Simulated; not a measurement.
Input and command of a plane-wave DFT calculation:

```yaml
crystal:
  lattice:
    - [3.9474182592, 0.0, 0.0]
    - [-1.9737091296, 3.4185644918, 0.0]
    - [0.0, 0.0, 4.9315108746]
  atoms:
    - { symbol: Co, position: [0.6666666667, 0.3333333333, 0.2854860821] }
    - { symbol: Co, position: [0.0, 0.0, 0.4774702021] }
    - { symbol: Co, position: [0.0, 0.0, -0.0225297979] }
    - { symbol: Co, position: [0.3333333333, 0.6666666667, 0.7854860821] }
    - { symbol: Ge, position: [0.3333333333, 0.6666666667, 0.2394870547] }
    - { symbol: Ge, position: [0.6666666667, 0.3333333333, 0.7394870547] }
basis:
  ecutwfc: 420
kpoints:
  mp_grid: { grid: [12, 12, 10] }
hamiltonian:
  xc: pbesol
scf:
  occupations: { method: gaussian, width: 0.15 }
output:
  forces: true
  stress: true
  eigenvalues: true
```

```bash
dft run input.yaml --threads 2 --pin off --max-ram 5120MiB --backend cpu --events-out ev --progress --plain --runs-dir out
```

Processor: Arm Neoverse V2, 2 threads, on a host shared with other jobs.

Problem. How long does it run, and how much memory does it take?

Solution. About 23 s on 2 threads of Arm Neoverse V2, with other jobs on the host, peak memory 0.57 GiB. It solves 58 bands at 114 k points (the mesh reduced by symmetry) with about 1313 plane waves, in 8 SCF iterations.
